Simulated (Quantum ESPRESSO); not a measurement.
**SrTl in Quantum ESPRESSO: convergence with smearing width**

Input of the first run (smearing width 0.5 eV); the others differ in this setting and in those tied to it:

pw.in

```
&CONTROL
  calculation = 'scf'
  prefix = 'pwscf'
  outdir = './tmp'
  pseudo_dir = './pseudo'
  tprnfor = .true.
  tstress = .true.
  disk_io = 'nowf'
/
&SYSTEM
  ibrav = 0
  nat = 2
  ntyp = 2
  ecutwfc = 68
  nbnd = 18
  occupations = 'smearing'
  smearing = 'mv'
  degauss = 0.03674932
/
&ELECTRONS
  conv_thr = 4d-10
  electron_maxstep = 120
  mixing_beta = 0.5
/
ATOMIC_SPECIES
Tl   204.3800 Tl_ONCV_PBE-1.2.upf
Sr    87.6200 Sr_ONCV_PBE-1.2.upf
CELL_PARAMETERS angstrom
   4.0320000000    0.0000000000    0.0000000000
   0.0000000000    4.0320000000    0.0000000000
   0.0000000000    0.0000000000    4.0320000000
ATOMIC_POSITIONS crystal
Tl     0.4915570000    0.5076610000    0.4997230000
Sr    -0.0362640000    0.0190910000   -0.0071560000
K_POINTS automatic
6 6 6 0 0 0
```

Potentials or basis: SG15 PBE 1.2.

The run is started by

```sh
$ OMP_NUM_THREADS=1 pw.x -in pw.in > pw.out
```

The cell isn't the ideal one: atoms moved at random, drawn with an rms of 0.15 Å.

Hardware: 1 thread of Arm Neoverse V1, on a shared host.

Question: The values tried are 0.5 eV, 0.3 eV, 0.2 eV, 0.136 eV, 0.1 eV, 0.05 eV, 0.025 eV, 0.01 eV, loosest first. From which on does the pressure stay within 0.1 GPa of the tightest run that finished?

Answer: From 0.2 eV on.

```csv
smearing width,"energy less the tightest run, at zero smearing (meV/atom)",pressure (GPa),largest force (eV/Å),SCF cycles,CPU time (s),peak memory (GiB)
0.5 eV,2.19,1.67,0.257,9,120,0.2
0.3 eV,-2.58,1.79,0.260,9,120,0.2
0.2 eV,-2.01,1.91,0.259,9,120,0.2
0.136 eV,-0.93,1.93,0.259,9,120,0.2
0.1 eV,-0.48,1.94,0.259,9,120,0.2
0.05 eV,-0.08,1.96,0.261,9,120,0.2
0.025 eV,0.01,1.98,0.263,9,120,0.2
0.01 eV,0.00,1.97,0.260,9,120,0.2
```

Against the tightest run, the energy stays within 1 meV/atom from 0.136 eV on; the largest force stays within 0.005 eV/Å from 0.5 eV on. Narrower smearing needs a denser k mesh, so at a fixed mesh the narrowest width isn't the most accurate. The tightest run that finished is the yardstick and may itself not be fully converged.

Spin-orbit coupling is left out, which matters for the levels of Tl.

Quantum ESPRESSO was version 7.5.
